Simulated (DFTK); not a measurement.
Runs of DFTK 0.8.2 on InTe. Symmetry: Fm-3m, No. 225, cubic system. The conventional cell has a = 6.160 Å, b = 6.160 Å, c = 6.160 Å, α = 90.00°, β = 90.00°, γ = 90.00°. Te (site symmetry m-3m) has 6 In at 3.08 Å as nearest neighbours. Around In (site symmetry m-3m) lie 6 Te at 3.08 Å. 

```tsv
level	potentials or basis	k mesh	cutoff (eV)	valence electrons	SCF tolerance on the density	symmetries used	mesh quality	gap on the mesh (eV)	pressure (GPa)
r2SCAN	cp2k.nc.sr.pbe.v0_1.largecore.gth (PBE, GTH, large core)	3 × 3 × 3	544	In 3, Te 6	1e-05	no	coarse	none	3.5
r2SCAN0	cp2k.nc.sr.pbe.v0_1.largecore.gth (PBE, GTH, large core)	3 × 3 × 3	544	In 3, Te 6	1e-05	no	coarse	none	-
r2SCAN50	cp2k.nc.sr.pbe.v0_1.largecore.gth (PBE, GTH, large core)	3 × 3 × 3	544	In 3, Te 6	1e-05	no	coarse	none	-
r2SCANh	cp2k.nc.sr.pbe.v0_1.largecore.gth (PBE, GTH, large core)	3 × 3 × 3	544	In 3, Te 6	1e-05	no	coarse	none	-
PBEsol	dojo.nc.sr.pbesol.v0_4_1.standard.upf (PBEsol)	8 × 8 × 8	1088	In 13, Te 16	1e-06	-	not flagged	none	(a)
```

Alike in all rows: task single point; no spin polarisation; cell as given; smearing fermi-dirac 0.05 eV.

Task: Fill in the values left out.

Result: (a) 0.2.

Caveats: some runs use coarse meshes; GTH potentials come without recommended cutoffs, and this one wasn't checked for convergence (some runs); the potentials were made for another functional, which shifts forces and pressure (some runs); this set keeps more shells in the core, which shifts pressures and gaps (some runs); the program warned that the kinetic-energy density falls under its von Weizsäcker bound, which can give unphysical results (some runs).

A k mesh can miss the band edges, and the runs leave out spin-orbit coupling on In, Te.

A gap of «none» marks a metal or a gap under the smearing width.

Wall times with 2 atoms in the input: r2SCAN single point, 70 s; PBEsol single point, 3 min; r2SCANh single point, 23 min; r2SCAN50 single point, 32 min; r2SCAN0 single point, 42 min. They ran on one thread of Intel Xeon 6975P-C (Granite Rapids) or Intel Xeon Platinum 8488C (Sapphire Rapids). Launch command: `julia --threads=1 run.jl`. This isn't a like-for-like benchmark. The hosts were shared with other jobs.
